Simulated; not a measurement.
# ZrOs: under pressure

One table from this session's results is given with a row withheld; the runs are named, their logs left out.

Computed with an electronic-structure code (DFT r2SCAN, scalar-relativistic, plane waves, PAW, unless a step's input says otherwise).

1 further run of the same task is left out (set aside as unsound or not needed).

### The starting structure

Symmetry: Pm-3m, No. 221, cubic system. The conventional cell has a = 3.273 Å, b = 3.273 Å, c = 3.273 Å, α = 90.00°, β = 90.00°, γ = 90.00°. Around Zr (site symmetry m-3m) lie 8 Os at 2.83 Å. Os (site symmetry m-3m) is surrounded by 8 Zr at 2.83 Å.

Structure file:

```cif
data_structure
_symmetry_space_group_name_H-M 'P 1'
_symmetry_Int_Tables_number 1
_cell_length_a 3.2729
_cell_length_b 3.2729
_cell_length_c 3.2729
_cell_angle_alpha 90.000
_cell_angle_beta 90.000
_cell_angle_gamma 90.000
_cell_volume 35.06
loop_
_atom_site_label
_atom_site_type_symbol
_atom_site_fract_x
_atom_site_fract_y
_atom_site_fract_z
_atom_site_occupancy
Zr1 Zr 0.50000 0.50000 0.50000 1
Os1 Os 0.00000 0.00000 0.00000 1
```

It is the result of an earlier relaxation at this level (volume 17.53 Å³/atom; gap on the mesh: none (metal)).

The first run:

The input, input.yaml:

```yaml
crystal:
  lattice:
    - [3.3039764161, 0.0, 0.0]
    - [0.0, 3.3039764161, 0.0]
    - [0.0, 0.0, 3.3039764161]
  atoms:
    - { symbol: Zr, position: [0.5, 0.5, 0.5] }
    - { symbol: Os, position: [0.0, 0.0, 0.0] }
basis:
  ecutwfc: 500
kpoints:
  mp_grid: { grid: [14, 14, 14] }
hamiltonian:
  xc: r2scan
scf:
  occupations: { method: gaussian, width: 0.1 }
output:
  forces: true
  stress: true
  eigenvalues: true
  write_density: true
  write_potential: true
  elf: true
  volumetric_format: npy
relax:
  adjacent_minimum: "off"
  f_tol: 0.008
  max_steps: 50
  cell: { stress_tol: 0.08, p_target: -3.0 }
```

On the command line:

```bash
$ dft run input.yaml --threads 1 --pin off --max-ram 2560MiB --backend cpu --events-out ev --progress --plain --runs-dir out
```

Steps of the session up to this table: Target pressure -3 GPa; Target pressure 3 GPa; 8 GPa; 15 GPa; Target pressure 30 GPa; 60 GPa.

One table of the session follows, with a row left open; its other results are not shown here.

Lengths are those of the vectors of the cell that was run:

```
P (GPa)  V (Å³/atom)  a (Å)  b (Å)  c (Å)  ΔH (eV/atom)
     -3        17.78  3.289  3.289  3.289        -0.331
      0        17.53  3.273  3.273  3.273         0.000
      3        17.30  3.258  3.258  3.258         0.326
      8        16.94  3.236  3.236  3.236         0.860
     15            ?      ?      ?      ?             ?
     30        15.71  3.156  3.156  3.156         3.097
     60        14.52  3.074  3.074  3.074         5.921
```

Estimate the missing values for P (GPa) = 15.

Worked estimate for «V (Å³/atom)». A straight line through the neighbours (8, 16.94) and (30, 15.71) gives 16.94 + (15.71 − 16.94) × (15 − 8) / (30 − 8) = 16.55; a parabola fitted to 4 rows on both sides gives 16.52.

**Answer.** V (Å³/atom): 16.50; a (Å): 3.208; b (Å): 3.208; c (Å): 3.208; ΔH (eV/atom): 1.590. In «V (Å³/atom)» the line misses by +0.05 and the parabola by +0.02.

ΔH is E + PV over the energy at zero pressure; a, b and c are the vectors of the computed cell. 

To keep in mind: Other structures may take over in this range; these runs cannot find them.

Run times: 7 timed runs behind this (inputs of 2 atoms) needed 25 to 77 s of wall time each (median 28 s), on one thread of Arm Neoverse N1 or Arm Neoverse V2. For example: r2SCAN cell relaxation, 77 s. The hosts were shared with other jobs. The program was a development build.
